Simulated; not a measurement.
The system is YSb.

```
Sb Y
1.0
     0.00000    3.09500    3.09500
     3.09500    0.00000    3.09500
     3.09500    3.09500    0.00000
Sb Y
1 1
Cartesian
  0.0000 0.0000 0.0000
  3.0950 3.0950 3.0950
```

| Property | Result |
| --- | --- |
| Program | unnamed code |
| Task | relaxation of cell and atoms |
| Functional | RPBE |
| Dispersion | D3(BJ) |
| Potentials or basis | built-in PAW |
| Cutoff | 420 eV (not typed: the program's choice for these potentials) |
| k mesh | 8 × 8 × 8 |
| Occupations | fermi-dirac, width 0.05 eV |
| Spin | no spin polarisation |

At the start: volume 29.65 Å³/atom.

**Question.** Where does the relaxation end?

**Answer.** It ends after 6 steps and the volume is 23.20 Å³/atom (-21.8 %); space group Fm-3m (No. 225, to 0.05 Å).

The path:
```csv
step,energy change (eV),largest force (eV/Å),volume (Å³)
1,0.0000,0.0000,59.29
2,-0.6324,0.0000,51.04
3,-0.7307,0.0000,44.38
4,-0.7587,0.0000,46.67
5,-0.7593,0.0000,46.39
6,-0.7578,0.0000,46.39
```

Final structure:
```
CELL_PARAMETERS angstrom
0.00000 2.85192 2.85192
2.85192 0.00000 2.85192
2.85192 2.85192 0.00000
ATOMIC_POSITIONS crystal
Sb 0.00000 0.00000 0.00000
Y 0.50000 0.50000 0.50000
```

Caveat: the volume moved by over 15 %; the plane-wave basis is chosen anew once the cell has moved, so the energies of steps on either side of that aren't comparable; the volume moved by -22 % from the deposited cell, more than functionals usually miss; pairwise dispersion overbinds metals, which lowers pressure and volume; the PAW data sets come from PBE, with cores solved anew for the run's functional, which leaves a small shift of forces and pressure.

Timing: the RPBE+D3(BJ) cell relaxation behind this (2 atoms in its input) took 4.7 s of wall time on 2 threads of Arm Neoverse V2, with a peak memory of 0.35 GiB. Command: `dft run input.yaml --threads 2 --pin off --max-ram 5632MiB --backend cpu --events-out ev --progress --plain --runs-dir out`. The host was shared, so the time is rough. The program was a development build.
